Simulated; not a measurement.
Hf2S on a mismatched substrate

The calculation used DFT PBE, scalar-relativistic, plane waves, PAW. (420 eV cutoff, 12×12×4 k-mesh, Gaussian smearing of 0.10 eV, no spin polarisation)

Reference structure (relaxed):

```xyz
6
Lattice="3.3882 0.0000 0.0000 -1.6941 2.9342 0.0000 0.0000 0.0000 11.8050" Properties=species:S:1:pos:R:3 pbc="T T T"
Hf    1.6941    0.9781   10.6174
Hf    0.0000    1.9562    4.7149
Hf    1.6941    0.9781    7.0902
Hf    0.0000    1.9562    1.1876
S     0.0000    0.0000    8.8538
S     0.0000    0.0000    2.9513
```

The a-b plane is strained alike in both directions, as on a substrate, while c and the atoms relax within the symmetry that the strain leaves. Stress is positive in compression; energies are free energies at the smearing used, per atom. In a metal the modulus and the response of c depend on the k mesh and the smearing, and in simple metals such as Al they can be off by tens of per cent.

Spin–orbit coupling is left out, which can shift energies with elements as heavy as these.

```csv
strain (%),c (Å),σ in plane (GPa),ΔE (meV/atom)
-4.5,12.1811,11.52,58.59
-3.0,12.0594,7.16,24.95
-1.5,11.9326,3.36,5.99
+0.0,11.8050,-0.03,0.00
+1.5,11.6859,-3.19,5.97
+3.0,11.5786,-6.14,23.27
+4.5,11.4787,-8.81,51.12
```

Problem. Get the biaxial modulus twice, from the stresses and from the energies of the innermost pair.

Solution. From stress: M = −Δσ/Δε = (3.36 − (-3.19)) / 0.030 = 218 GPa. Two in-plane directions each store σε/2, so the energy density is Mε²: M = (mean ΔE)/(V ε²) = 5.98 meV / (19.560 Å³ × 0.015²) × 0.16022 GPa Å³/meV = 218 GPa. The two agree.

Problem. How well does Mε², with M from the stresses, predict the outermost points?

Solution. 54.0 meV predicted against 58.6 computed at -4.5 %; 54.0 meV predicted against 51.1 computed at +4.5 %. Compression costs more than stretching, the usual sign of bonds that stiffen as they shorten.

Problem. How does c respond, and up to what thickness can a film with 1 % or 2 % misfit stay coherent on a thick substrate?

Solution. c answers with ε_c = −0.70 ε. In an isotropic solid that ratio is 2ν/(1 − ν), so ν = r/(2 + r) = 0.26. A film of thickness h stores Mε²h per area, 21.8 mJ/m² per nm at 1 %. The Matthews–Blakeslee balance for pure edge misfit dislocations, h = b/(8πf(1 + ν)) × (ln(h/b) + 1), with b taken as the in-plane vector a = 3.39 Å, solved by iteration, gives 3.6 nm at f = 1 % and 1.2 nm at 2 %. This is an isotropic estimate in which the moduli cancel; the real Burgers vector, glide system, anisotropy and slow kinetics can shift it by a factor of a few, mostly upward.

Wall times with 6 atoms in the input, where recorded: PBE single point, 28 s; PBE cell relaxation (6 runs), 2.9 to 4.2 min each. They ran on one thread of AMD EPYC 7R43 (Zen 3). Launch command: `dft run input.yaml --threads 1 --pin off --max-ram 2560MiB --backend cpu --events-out ev --progress --plain --runs-dir out`. Each time covers all that its run computed. The hosts were shared, so the times are rough. The program was a development build.
